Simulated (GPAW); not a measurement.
**LuP in GPAW: convergence with bands over the usual count**

Input of the first run (bands over the usual count 0.72); the others differ in this setting and in those tied to it:

The input run.py:

```python
from ase import Atoms
from ase.dft.bandgap import bandgap
from ase.io import write
from ase.units import GPa
from gpaw import GPAW, PW

atoms = Atoms(['Lu', 'P'],
              cell=[[0.0, 2.7618574834, 2.7618574834],
                    [2.7618574834, 0.0, 2.7618574834],
                    [2.7618574834, 2.7618574834, 0.0]],
              scaled_positions=[[0.0, 0.0, 0.0],
                                [0.5, 0.5, 0.5]],
              pbc=True)

calc = GPAW(mode=PW(800),
            xc='PBE',
            kpts={'size': (6, 6, 6), 'gamma': True},
            occupations={'name': 'fermi-dirac', 'width': 0.05},
            nbands=21,
            convergence={'density': 1e-05, 'energy': 1e-05},
            maxiter=100,
            txt='gpaw.txt')
atoms.calc = calc
energy = atoms.get_potential_energy()
forces = atoms.get_forces()
stress = atoms.get_stress()
calc.write('gs.gpw')
write('result.traj', atoms)
print(f'Energy: {energy:.6f} eV')
print('Forces (eV/A):')
print(forces.round(4))
print('Stress (GPa):', (stress / GPa).round(3))
print('Fermi level:', round(calc.get_fermi_level(), 4), 'eV')
print(f'Gap: {bandgap(calc)[0]:.4f} eV, direct: {bandgap(calc, direct=True)[0]:.4f} eV')
```

Potentials or basis: GPAW PAW data sets (gpaw-data 1.2.1), pw.

Launch:

```bash
$ OMP_NUM_THREADS=1 python run.py
```

The cell comes from a database or a generator and needn't be the stable form of this composition.

Hardware: 1 thread of Arm Neoverse V1, with other jobs on the host.

```csv
bands over the usual count,"energy less the tightest run, at zero smearing (meV/atom)",SCF cycles,CPU time (s),peak memory (GiB)
0.72,0.00,10,19,0.21
0.8,0.00,10,21,0.22
0.9,0.00,10,23,0.22
1,0.00,10,25,0.22
1.3,0.00,10,32,0.22
1.7,0.00,10,40,0.23
2.5,0.00,10,63,0.24
```

Against the tightest run, the energy stays within 1 meV/atom from 0.72 on. The tightest run that finished is the yardstick and may itself not be fully converged.

Caveat, for the tightest run too: one-centre terms of the f shell are cut off. The run has no spin-orbit coupling, so splittings on Lu are missing.
